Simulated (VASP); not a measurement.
# ZrTiN2 (P4/mmm) in VASP: notebook, part 2 of 7

VASP 6.6.1. Earlier steps stand in the parts before.

### 7 Equation of state, PBE, 11.46 Å³/atom

Input file INCAR:

```
SYSTEM = ZrTiN2
PREC = Accurate
ENCUT = 350
EDIFF = 1E-6
ISMEAR = 0
SIGMA = 0.05
LREAL = .FALSE.
LASPH = .TRUE.
NELM = 100
ALGO = Normal
ISIF = 2
LWAVE = .FALSE.
LCHARG = .FALSE.
GGA = PE
ADDGRID = .FALSE.
```

Input file KPOINTS:

```
Automatic mesh
0
G
  2 2 2
  0 0 0
```

Input file POSCAR:

```
ZrTiN2
1.0
    3.1900197172      0.0000000000      0.0000000000
    0.0000000000      3.1900197172      0.0000000000
    0.0000000000      0.0000000000      4.5038209510
Zr Ti N
1 1 2
Direct
    0.0000000000      0.0000000000      0.0000000000
    0.5000000000      0.5000000000      0.5000000000
    0.5000000000      0.5000000000      0.0000000000
    0.0000000000      0.0000000000      0.5000000000
```

Launch:

```sh
$ cat potpaw_PBE.64/Zr_sv/POTCAR potpaw_PBE.64/Ti_sv/POTCAR potpaw_PBE.64/N/POTCAR > POTCAR
$ mpirun -np 1 vasp_std > vasp.out
```

Run time: 3.5 s. Hardware: 1 thread of Intel Xeon 6975P-C (Granite Rapids), shared host; peak memory 0.13 GiB.

The run converged, but a check on its numbers failed (symmetry, net force, bounds or a known fault of this set-up), so they aren't taken as properties of the crystal.

Caveat: the k mesh is coarse (spacing up to 0.98 Å⁻¹), so the values aren't converged; the cutoff lies under the usual one of these potentials, so the numbers hold a large basis-set error.

### 8 Equation of state, PBE, 10.79 Å³/atom

INCAR, as its differences from that of step 7:

```diff
@@ -2,3 +2,3 @@
 PREC = Accurate
-ENCUT = 350
+ENCUT = 400
 EDIFF = 1E-6
```

KPOINTS is that of step 7.

Input file POSCAR:

```
ZrTiN2
1.0
    3.1268343235      0.0000000000      0.0000000000
    0.0000000000      3.1268343235      0.0000000000
    0.0000000000      0.0000000000      4.4146128189
Zr Ti N
1 1 2
Direct
    0.0000000000      0.0000000000      0.0000000000
    0.5000000000      0.5000000000      0.5000000000
    0.5000000000      0.5000000000      0.0000000000
    0.0000000000      0.0000000000      0.5000000000
```

Launch:

```sh
$ cat potpaw_PBE.64/Zr_sv/POTCAR potpaw_PBE.64/Ti_sv/POTCAR potpaw_PBE.64/N/POTCAR > POTCAR
$ mpirun -np 1 vasp_std > vasp.out
```

Run time: 3.5 s. Hardware: 1 thread of Intel Xeon 6975P-C (Granite Rapids), shared host; peak memory 0.13 GiB.

The run converged, but some of its settings lie outside the range that counts as converged, so its numbers aren't taken as properties of the crystal.

Results:

| Item | Value |
| --- | --- |
| Free energy | -39.7841 eV |
| Band gap on the k mesh | none (metal or under the smearing width) |

Caveat: the k mesh is coarse (spacing up to 1.00 Å⁻¹), so the values aren't converged; the cutoff is under 1.25 times the usual one of these potentials, so pressure, stress and relaxed cells hold a basis-set (Pulay) error.

### 9 Equation of state, PBE, 11.46 Å³/atom

INCAR is that of step 8.

KPOINTS is that of step 8.

Input file POSCAR:

```
ZrTiN2
1.0
    3.1900197172      0.0000000000      0.0000000000
    0.0000000000      3.1900197172      0.0000000000
    0.0000000000      0.0000000000      4.5038209510
Zr Ti N
1 1 2
Direct
    0.0000000000      0.0000000000      0.0000000000
    0.5000000000      0.5000000000      0.5000000000
    0.5000000000      0.5000000000      0.0000000000
    0.0000000000      0.0000000000      0.5000000000
```

Potentials or basis: VASP PAW PBE potentials, release 64 (Zr_sv, Ti_sv, N).

Launch:

```sh
$ cat potpaw_PBE.64/Zr_sv/POTCAR potpaw_PBE.64/Ti_sv/POTCAR potpaw_PBE.64/N/POTCAR > POTCAR
$ mpirun -np 1 vasp_std > vasp.out
```

Run time: 3.8 s. Hardware: 1 thread of Intel Xeon 6975P-C (Granite Rapids), shared host; peak memory 0.14 GiB.

These settings aren't checked as converged: the numbers below hold their error.

Results:

```
Free energy            : -39.7428 eV
Band gap on the k mesh : none (metal or under the smearing width)
```

Caveat: the k mesh is coarse (spacing up to 0.98 Å⁻¹), so the values aren't converged; the cutoff is under 1.25 times the usual one of these potentials, so pressure, stress and relaxed cells hold a basis-set (Pulay) error.

### 10 Equation of state, PBE, 10.79 Å³/atom

INCAR, as its differences from that of step 9:

```diff
@@ -2,3 +2,3 @@
 PREC = Accurate
-ENCUT = 400
+ENCUT = 450
 EDIFF = 1E-6
```

KPOINTS is that of step 9.

Input file POSCAR:

```
ZrTiN2
1.0
    3.1268343235      0.0000000000      0.0000000000
    0.0000000000      3.1268343235      0.0000000000
    0.0000000000      0.0000000000      4.4146128189
Zr Ti N
1 1 2
Direct
    0.0000000000      0.0000000000      0.0000000000
    0.5000000000      0.5000000000      0.5000000000
    0.5000000000      0.5000000000      0.0000000000
    0.0000000000      0.0000000000      0.5000000000
```

Launch:

```sh
$ cat potpaw_PBE.64/Zr_sv/POTCAR potpaw_PBE.64/Ti_sv/POTCAR potpaw_PBE.64/N/POTCAR > POTCAR
$ mpirun -np 1 vasp_std > vasp.out
```

It took 4 s on 1 thread of Intel Xeon 6975P-C (Granite Rapids), shared host; peak memory 0.14 GiB.

The run converged, but some of its settings lie outside the range that counts as converged, so its numbers aren't taken as properties of the crystal.

What came out:

```yaml
Free_energy: -39.7998 eV
Band_gap_on_the_k_mesh: none (metal or under the smearing width)
```

Caveat: the k mesh is coarse (spacing up to 1.00 Å⁻¹), so the values aren't converged; the cutoff is under 1.25 times the usual one of these potentials, so pressure, stress and relaxed cells hold a basis-set (Pulay) error.

### 11 Equation of state, PBE, 11.46 Å³/atom

INCAR is that of step 10.

KPOINTS is that of step 10.

Input file POSCAR:

```
ZrTiN2
1.0
    3.1900197172      0.0000000000      0.0000000000
    0.0000000000      3.1900197172      0.0000000000
    0.0000000000      0.0000000000      4.5038209510
Zr Ti N
1 1 2
Direct
    0.0000000000      0.0000000000      0.0000000000
    0.5000000000      0.5000000000      0.5000000000
    0.5000000000      0.5000000000      0.0000000000
    0.0000000000      0.0000000000      0.5000000000
```

Launch:

```sh
$ cat potpaw_PBE.64/Zr_sv/POTCAR potpaw_PBE.64/Ti_sv/POTCAR potpaw_PBE.64/N/POTCAR > POTCAR
$ mpirun -np 1 vasp_std > vasp.out
```

It took 3.9 s on 1 thread of Intel Xeon 6975P-C (Granite Rapids), shared host; peak memory 0.14 GiB.

The run converged, but some of its settings lie outside the range that counts as converged, so its numbers aren't taken as properties of the crystal.

Results:

```yaml
Free_energy: -39.7396 eV
Band_gap_on_the_k_mesh: none (metal or under the smearing width)
```

Caveat: the k mesh is coarse (spacing up to 0.98 Å⁻¹), so the values aren't converged; the cutoff is under 1.25 times the usual one of these potentials, so pressure, stress and relaxed cells hold a basis-set (Pulay) error.

### 12 Equation of state, PBE, 10.79 Å³/atom

INCAR, as its differences from that of step 11:

```diff
@@ -2,3 +2,3 @@
 PREC = Accurate
-ENCUT = 450
+ENCUT = 550
 EDIFF = 1E-6
```

KPOINTS is that of step 11.

Input file POSCAR:

```
ZrTiN2
1.0
    3.1268343235      0.0000000000      0.0000000000
    0.0000000000      3.1268343235      0.0000000000
    0.0000000000      0.0000000000      4.4146128189
Zr Ti N
1 1 2
Direct
    0.0000000000      0.0000000000      0.0000000000
    0.5000000000      0.5000000000      0.5000000000
    0.5000000000      0.5000000000      0.0000000000
    0.0000000000      0.0000000000      0.5000000000
```

Potentials or basis: VASP PAW PBE potentials, release 64 (Zr_sv, Ti_sv, N).

Launch:

```sh
$ cat potpaw_PBE.64/Zr_sv/POTCAR potpaw_PBE.64/Ti_sv/POTCAR potpaw_PBE.64/N/POTCAR > POTCAR
$ mpirun -np 1 vasp_std > vasp.out
```

Run time: 4.3 s. Hardware: 1 thread of Intel Xeon 6975P-C (Granite Rapids), shared host; peak memory 0.15 GiB.

These settings aren't checked as converged: the numbers below hold their error.

Results:

```yaml
Free_energy: -39.7958 eV
Pressure: 4.1 GPa
Band_gap_on_the_k_mesh: none (metal or under the smearing width)
```

Caveat: the k mesh is coarse (spacing up to 1.00 Å⁻¹), so the values aren't converged.

### 13 Equation of state, PBE, 11.46 Å³/atom

INCAR is that of step 12.

KPOINTS is that of step 12.

Input file POSCAR:

```
ZrTiN2
1.0
    3.1900197172      0.0000000000      0.0000000000
    0.0000000000      3.1900197172      0.0000000000
    0.0000000000      0.0000000000      4.5038209510
Zr Ti N
1 1 2
Direct
    0.0000000000      0.0000000000      0.0000000000
    0.5000000000      0.5000000000      0.5000000000
    0.5000000000      0.5000000000      0.0000000000
    0.0000000000      0.0000000000      0.5000000000
```

Launch:

```sh
$ cat potpaw_PBE.64/Zr_sv/POTCAR potpaw_PBE.64/Ti_sv/POTCAR potpaw_PBE.64/N/POTCAR > POTCAR
$ mpirun -np 1 vasp_std > vasp.out
```

It took 4.3 s on 1 thread of Intel Xeon 6975P-C (Granite Rapids), shared host; peak memory 0.15 GiB.

These settings aren't checked as converged: the numbers below hold their error.

What came out:

```yaml
Free_energy: -39.7365 eV
Pressure: -10.7 GPa
Band_gap_on_the_k_mesh: none (metal or under the smearing width)
```

Caveat: the k mesh is coarse (spacing up to 0.98 Å⁻¹), so the values aren't converged.

### 14 Equation of state, PBE, 10.79 Å³/atom

INCAR, as its differences from that of step 13:

```diff
@@ -2,3 +2,3 @@
 PREC = Accurate
-ENCUT = 550
+ENCUT = 250
 EDIFF = 1E-6
```

Input file KPOINTS:

```
Automatic mesh
0
G
  3 3 3
  0 0 0
```

Input file POSCAR:

```
ZrTiN2
1.0
    3.1268343235      0.0000000000      0.0000000000
    0.0000000000      3.1268343235      0.0000000000
    0.0000000000      0.0000000000      4.4146128189
Zr Ti N
1 1 2
Direct
    0.0000000000      0.0000000000      0.0000000000
    0.5000000000      0.5000000000      0.5000000000
    0.5000000000      0.5000000000      0.0000000000
    0.0000000000      0.0000000000      0.5000000000
```

Launch:

```sh
$ cat potpaw_PBE.64/Zr_sv/POTCAR potpaw_PBE.64/Ti_sv/POTCAR potpaw_PBE.64/N/POTCAR > POTCAR
$ mpirun -np 1 vasp_std > vasp.out
```

Wall time 2.5 s (1 thread of Intel Xeon 6975P-C (Granite Rapids), shared host); peak memory 0.11 GiB.

The run converged, but a check on its numbers failed (symmetry, net force, bounds or a known fault of this set-up), so they aren't taken as properties of the crystal.

Caveat: the k mesh is coarse (spacing up to 0.67 Å⁻¹), so the values aren't converged; the cutoff lies under the usual one of these potentials, so the numbers hold a large basis-set error; the cell as given lies far from equilibrium.

### 15 Equation of state, PBE, 11.46 Å³/atom

INCAR is that of step 14.

KPOINTS is that of step 14.

Input file POSCAR:

```
ZrTiN2
1.0
    3.1900197172      0.0000000000      0.0000000000
    0.0000000000      3.1900197172      0.0000000000
    0.0000000000      0.0000000000      4.5038209510
Zr Ti N
1 1 2
Direct
    0.0000000000      0.0000000000      0.0000000000
    0.5000000000      0.5000000000      0.5000000000
    0.5000000000      0.5000000000      0.0000000000
    0.0000000000      0.0000000000      0.5000000000
```

Potentials or basis: VASP PAW PBE potentials, release 64 (Zr_sv, Ti_sv, N).

Launch:

```sh
$ cat potpaw_PBE.64/Zr_sv/POTCAR potpaw_PBE.64/Ti_sv/POTCAR potpaw_PBE.64/N/POTCAR > POTCAR
$ mpirun -np 1 vasp_std > vasp.out
```

Wall time 2.8 s (1 thread of Intel Xeon 6975P-C (Granite Rapids), shared host); peak memory 0.11 GiB.

The run converged, but a check on its numbers failed (symmetry, net force, bounds or a known fault of this set-up), so they aren't taken as properties of the crystal.

Caveat: the k mesh is coarse (spacing up to 0.66 Å⁻¹), so the values aren't converged; the cutoff lies under the usual one of these potentials, so the numbers hold a large basis-set error; the cell as given lies far from equilibrium.

### 16 Equation of state, PBE, 10.79 Å³/atom

INCAR, as its differences from that of step 15:

```diff
@@ -2,3 +2,3 @@
 PREC = Accurate
-ENCUT = 250
+ENCUT = 700
 EDIFF = 1E-6
```

Input file KPOINTS:

```
Automatic mesh
0
G
  2 2 2
  0 0 0
```

Input file POSCAR:

```
ZrTiN2
1.0
    3.1268343235      0.0000000000      0.0000000000
    0.0000000000      3.1268343235      0.0000000000
    0.0000000000      0.0000000000      4.4146128189
Zr Ti N
1 1 2
Direct
    0.0000000000      0.0000000000      0.0000000000
    0.5000000000      0.5000000000      0.5000000000
    0.5000000000      0.5000000000      0.0000000000
    0.0000000000      0.0000000000      0.5000000000
```

Launch:

```sh
$ cat potpaw_PBE.64/Zr_sv/POTCAR potpaw_PBE.64/Ti_sv/POTCAR potpaw_PBE.64/N/POTCAR > POTCAR
$ mpirun -np 1 vasp_std > vasp.out
```

Wall time 6 s (1 thread of Intel Xeon 6975P-C (Granite Rapids), shared host); peak memory 0.18 GiB.

These settings aren't checked as converged: the numbers below hold their error.

Results:

- Free energy: -39.8069 eV
- Pressure: 4.0 GPa
- Band gap on the k mesh: none (metal or under the smearing width)

Caveat: the k mesh is coarse (spacing up to 1.00 Å⁻¹), so the values aren't converged.

### 17 Equation of state, PBE, 11.46 Å³/atom

INCAR is that of step 16.

KPOINTS is that of step 16.

Input file POSCAR:

```
ZrTiN2
1.0
    3.1900197172      0.0000000000      0.0000000000
    0.0000000000      3.1900197172      0.0000000000
    0.0000000000      0.0000000000      4.5038209510
Zr Ti N
1 1 2
Direct
    0.0000000000      0.0000000000      0.0000000000
    0.5000000000      0.5000000000      0.5000000000
    0.5000000000      0.5000000000      0.0000000000
    0.0000000000      0.0000000000      0.5000000000
```

Launch:

```sh
$ cat potpaw_PBE.64/Zr_sv/POTCAR potpaw_PBE.64/Ti_sv/POTCAR potpaw_PBE.64/N/POTCAR > POTCAR
$ mpirun -np 1 vasp_std > vasp.out
```

It took 6.2 s on 1 thread of Intel Xeon 6975P-C (Granite Rapids), shared host; peak memory 0.17 GiB.

These settings aren't checked as converged: the numbers below hold their error.

What came out:

```
Free energy            : -39.7474 eV
Pressure               : -10.8 GPa
Band gap on the k mesh : none (metal or under the smearing width)
```

Caveat: the k mesh is coarse (spacing up to 0.98 Å⁻¹), so the values aren't converged.

### 18 Equation of state, PBE, 10.79 Å³/atom

INCAR, as its differences from that of step 17:

```diff
@@ -2,3 +2,3 @@
 PREC = Accurate
-ENCUT = 700
+ENCUT = 350
 EDIFF = 1E-6
```

Input file KPOINTS:

```
Automatic mesh
0
G
  3 3 3
  0 0 0
```

Input file POSCAR:

```
ZrTiN2
1.0
    3.1268343235      0.0000000000      0.0000000000
    0.0000000000      3.1268343235      0.0000000000
    0.0000000000      0.0000000000      4.4146128189
Zr Ti N
1 1 2
Direct
    0.0000000000      0.0000000000      0.0000000000
    0.5000000000      0.5000000000      0.5000000000
    0.5000000000      0.5000000000      0.0000000000
    0.0000000000      0.0000000000      0.5000000000
```

Potentials or basis: VASP PAW PBE potentials, release 64 (Zr_sv, Ti_sv, N).

Launch:

```sh
$ cat potpaw_PBE.64/Zr_sv/POTCAR potpaw_PBE.64/Ti_sv/POTCAR potpaw_PBE.64/N/POTCAR > POTCAR
$ mpirun -np 1 vasp_std > vasp.out
```

Run time: 3.7 s. Hardware: 1 thread of Intel Xeon 6975P-C (Granite Rapids), shared host; peak memory 0.13 GiB.

The run converged, but a check on its numbers failed (symmetry, net force, bounds or a known fault of this set-up), so they aren't taken as properties of the crystal.

Caveat: the k mesh is coarse (spacing up to 0.67 Å⁻¹), so the values aren't converged; the cutoff lies under the usual one of these potentials, so the numbers hold a large basis-set error.

### 19 Equation of state, PBE, 11.46 Å³/atom

INCAR is that of step 18.

KPOINTS is that of step 18.

Input file POSCAR:

```
ZrTiN2
1.0
    3.1900197172      0.0000000000      0.0000000000
    0.0000000000      3.1900197172      0.0000000000
    0.0000000000      0.0000000000      4.5038209510
Zr Ti N
1 1 2
Direct
    0.0000000000      0.0000000000      0.0000000000
    0.5000000000      0.5000000000      0.5000000000
    0.5000000000      0.5000000000      0.0000000000
    0.0000000000      0.0000000000      0.5000000000
```

Launch:

```sh
$ cat potpaw_PBE.64/Zr_sv/POTCAR potpaw_PBE.64/Ti_sv/POTCAR potpaw_PBE.64/N/POTCAR > POTCAR
$ mpirun -np 1 vasp_std > vasp.out
```

Run time: 3.4 s. Hardware: 1 thread of Intel Xeon 6975P-C (Granite Rapids), shared host; peak memory 0.13 GiB.

The run converged, but a check on its numbers failed (symmetry, net force, bounds or a known fault of this set-up), so they aren't taken as properties of the crystal.

Caveat: the k mesh is coarse (spacing up to 0.66 Å⁻¹), so the values aren't converged; the cutoff lies under the usual one of these potentials, so the numbers hold a large basis-set error.

### 20 Equation of state, PBE, 10.79 Å³/atom

INCAR, as its differences from that of step 19:

```diff
@@ -2,3 +2,3 @@
 PREC = Accurate
-ENCUT = 350
+ENCUT = 250
 EDIFF = 1E-6
```

Input file KPOINTS:

```
Automatic mesh
0
G
  4 4 3
  0 0 0
```

Input file POSCAR:

```
ZrTiN2
1.0
    3.1268343235      0.0000000000      0.0000000000
    0.0000000000      3.1268343235      0.0000000000
    0.0000000000      0.0000000000      4.4146128189
Zr Ti N
1 1 2
Direct
    0.0000000000      0.0000000000      0.0000000000
    0.5000000000      0.5000000000      0.5000000000
    0.5000000000      0.5000000000      0.0000000000
    0.0000000000      0.0000000000      0.5000000000
```

Launch:

```sh
$ cat potpaw_PBE.64/Zr_sv/POTCAR potpaw_PBE.64/Ti_sv/POTCAR potpaw_PBE.64/N/POTCAR > POTCAR
$ mpirun -np 1 vasp_std > vasp.out
```

It took 3.1 s on 1 thread of Intel Xeon 6975P-C (Granite Rapids), shared host; peak memory 0.11 GiB.

The run converged, but a check on its numbers failed (symmetry, net force, bounds or a known fault of this set-up), so they aren't taken as properties of the crystal.

Caveat: the k mesh is coarse (spacing up to 0.50 Å⁻¹), so the values aren't converged; the cutoff lies under the usual one of these potentials, so the numbers hold a large basis-set error; the cell as given lies far from equilibrium.

### 21 Equation of state, PBE, 11.46 Å³/atom

INCAR is that of step 20.

KPOINTS is that of step 20.

Input file POSCAR:

```
ZrTiN2
1.0
    3.1900197172      0.0000000000      0.0000000000
    0.0000000000      3.1900197172      0.0000000000
    0.0000000000      0.0000000000      4.5038209510
Zr Ti N
1 1 2
Direct
    0.0000000000      0.0000000000      0.0000000000
    0.5000000000      0.5000000000      0.5000000000
    0.5000000000      0.5000000000      0.0000000000
    0.0000000000      0.0000000000      0.5000000000
```

Potentials or basis: VASP PAW PBE potentials, release 64 (Zr_sv, Ti_sv, N).

Launch:

```sh
$ cat potpaw_PBE.64/Zr_sv/POTCAR potpaw_PBE.64/Ti_sv/POTCAR potpaw_PBE.64/N/POTCAR > POTCAR
$ mpirun -np 1 vasp_std > vasp.out
```

Wall time 3.4 s (1 thread of Intel Xeon 6975P-C (Granite Rapids), shared host); peak memory 0.11 GiB.

The run converged, but a check on its numbers failed (symmetry, net force, bounds or a known fault of this set-up), so they aren't taken as properties of the crystal.

Caveat: the k mesh is coarse (spacing up to 0.49 Å⁻¹), so the values aren't converged; the cutoff lies under the usual one of these potentials, so the numbers hold a large basis-set error; the cell as given lies far from equilibrium.

### 22 Equation of state, PBE, 10.79 Å³/atom

INCAR, as its differences from that of step 21:

```diff
@@ -2,3 +2,3 @@
 PREC = Accurate
-ENCUT = 250
+ENCUT = 400
 EDIFF = 1E-6
```

Input file KPOINTS:

```
Automatic mesh
0
G
  3 3 3
  0 0 0
```

Input file POSCAR:

```
ZrTiN2
1.0
    3.1268343235      0.0000000000      0.0000000000
    0.0000000000      3.1268343235      0.0000000000
    0.0000000000      0.0000000000      4.4146128189
Zr Ti N
1 1 2
Direct
    0.0000000000      0.0000000000      0.0000000000
    0.5000000000      0.5000000000      0.5000000000
    0.5000000000      0.5000000000      0.0000000000
    0.0000000000      0.0000000000      0.5000000000
```

Launch:

```sh
$ cat potpaw_PBE.64/Zr_sv/POTCAR potpaw_PBE.64/Ti_sv/POTCAR potpaw_PBE.64/N/POTCAR > POTCAR
$ mpirun -np 1 vasp_std > vasp.out
```

Wall time 3.9 s (1 thread of Intel Xeon 6975P-C (Granite Rapids), shared host); peak memory 0.13 GiB.

The run converged, but some of its settings lie outside the range that counts as converged, so its numbers aren't taken as properties of the crystal.

Results:

```
Free energy            : -39.5087 eV
Band gap on the k mesh : none (metal or under the smearing width)
```

Caveat: the k mesh is coarse (spacing up to 0.67 Å⁻¹), so the values aren't converged; the cutoff is under 1.25 times the usual one of these potentials, so pressure, stress and relaxed cells hold a basis-set (Pulay) error.

### 23 Equation of state, PBE, 11.46 Å³/atom

INCAR is that of step 22.

KPOINTS is that of step 22.

Input file POSCAR:

```
ZrTiN2
1.0
    3.1900197172      0.0000000000      0.0000000000
    0.0000000000      3.1900197172      0.0000000000
    0.0000000000      0.0000000000      4.5038209510
Zr Ti N
1 1 2
Direct
    0.0000000000      0.0000000000      0.0000000000
    0.5000000000      0.5000000000      0.5000000000
    0.5000000000      0.5000000000      0.0000000000
    0.0000000000      0.0000000000      0.5000000000
```

Launch:

```sh
$ cat potpaw_PBE.64/Zr_sv/POTCAR potpaw_PBE.64/Ti_sv/POTCAR potpaw_PBE.64/N/POTCAR > POTCAR
$ mpirun -np 1 vasp_std > vasp.out
```

Wall time 4.1 s (1 thread of Intel Xeon 6975P-C (Granite Rapids), shared host); peak memory 0.14 GiB.

These settings aren't checked as converged: the numbers below hold their error.

Results:

| Item | Value |
| --- | --- |
| Free energy | -39.4995 eV |
| Band gap on the k mesh | none (metal or under the smearing width) |

Caveat: the k mesh is coarse (spacing up to 0.66 Å⁻¹), so the values aren't converged; the cutoff is under 1.25 times the usual one of these potentials, so pressure, stress and relaxed cells hold a basis-set (Pulay) error.

(Part 2 of 7 ends here.)
